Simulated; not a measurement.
Geometry optimisation: input, command and trajectory.

```yaml
crystal:
  lattice:
    - [-3.6286866851, 3.6286866851, 2.7711450716]
    - [3.6286866851, -3.6286866851, 2.7711450716]
    - [3.6286866851, 3.6286866851, -2.7711450716]
  atoms:
    - { symbol: Na, position: [0.1722004033, 0.6722004033, 0.8444008066] }
    - { symbol: Na, position: [0.6722004033, 0.8277995967, 0.5] }
    - { symbol: Na, position: [0.8277995967, 0.3277995967, 0.1555991934] }
    - { symbol: Na, position: [0.3277995967, 0.1722004033, 0.5] }
    - { symbol: Au, position: [0.75, 0.75, 0.0] }
    - { symbol: Au, position: [0.25, 0.25, 0.0] }
basis:
  ecutwfc: 420
kpoints:
  mp_grid: { grid: [8, 8, 8] }
hamiltonian:
  xc: pbesol
scf:
  occupations: { method: gaussian, width: 0.1 }
output:
  forces: true
  stress: true
  eigenvalues: true
relax:
  adjacent_minimum: "off"
  f_tol: 0.008
  max_steps: 50
  cell: { stress_tol: 0.08, p_target: 1.0 }
```

```bash
dft run input.yaml --threads 1 --pin off --max-ram 2560MiB --backend cpu --events-out ev --progress --plain --runs-dir out
```

Theory: DFT PBEsol, scalar-relativistic, plane waves, PAW.

Of 4 frames 3 are shown, positions in Å and forces in eV/Å; the SCF threshold varies from step to step. Steps run on the plane waves of an earlier cell, with a Pulay correction in the pressure. The basis is chosen afresh for the last frame, the zero of the energies, and at times for earlier ones too; energy and pressure can step there, also at an unchanged geometry. Where two frames share a geometry here, they differ by under 2 meV/atom and 0.3 GPa. The relaxation lowers the enthalpy F + PV at the target pressure, so the free energy itself can rise.

```xyz
6
Lattice="-3.6287 3.6287 2.7711 3.6287 -3.6287 2.7711 3.6287 3.6287 -2.7711" Properties=species:S:1:pos:R:3:forces:R:3 pbc="T T T" step=1 free_energy_over_end_meV_per_atom=-2.43 pressure_GPa=0.30
Na    4.8784    1.2497    0.0000   -0.0073   -0.0073    0.0000
Na    2.3790    1.2497    2.7711    0.0073   -0.0073    0.0000
Na   -1.2497    2.3790    2.7711    0.0073    0.0073    0.0000
Na    1.2497    2.3790    0.0000   -0.0073    0.0073    0.0000
Au    0.0000    0.0000    4.1567    0.0000    0.0000    0.0000
Au    0.0000    0.0000    1.3856    0.0000    0.0000    0.0000
6
Lattice="-3.6037 3.6037 2.7586 3.6037 -3.6037 2.7586 3.6037 3.6037 -2.7586" Properties=species:S:1:pos:R:3:forces:R:3 pbc="T T T" step=2 free_energy_over_end_meV_per_atom=-1.03 pressure_GPa=0.83
Na    4.8369    1.2332    0.0000   -0.0067   -0.0067    0.0000
Na    2.3705    1.2332    2.7586    0.0067   -0.0067    0.0000
Na   -1.2332    2.3705    2.7586    0.0067    0.0067    0.0000
Na    1.2332    2.3705    0.0000   -0.0067    0.0067    0.0000
Au    0.0000    0.0000    4.1379    0.0000    0.0000    0.0000
Au    0.0000    0.0000    1.3793    0.0000    0.0000    0.0000
6
Lattice="-3.5878 3.5878 2.7609 3.5878 -3.5878 2.7609 3.5878 3.5878 -2.7609" Properties=species:S:1:pos:R:3:forces:R:3 pbc="T T T" step=4 free_energy_over_end_meV_per_atom=0.00 pressure_GPa=1.01
Na    4.8089    1.2210    0.0000    0.0007    0.0007    0.0000
Na    2.3668    1.2210    2.7609   -0.0007    0.0007    0.0000
Na   -1.2210    2.3668    2.7609   -0.0007   -0.0007    0.0000
Na    1.2210    2.3668    0.0000    0.0007   -0.0007    0.0000
Au    0.0000    0.0000    4.1413    0.0000    0.0000    0.0000
Au    0.0000    0.0000    1.3804    0.0000    0.0000    0.0000
```

Time: 2.2 min on 1 thread of Arm Neoverse N1, with other jobs on the host, peak memory 0.56 GiB.

Spin–orbit coupling is left out, which can shift energies with elements as heavy as these.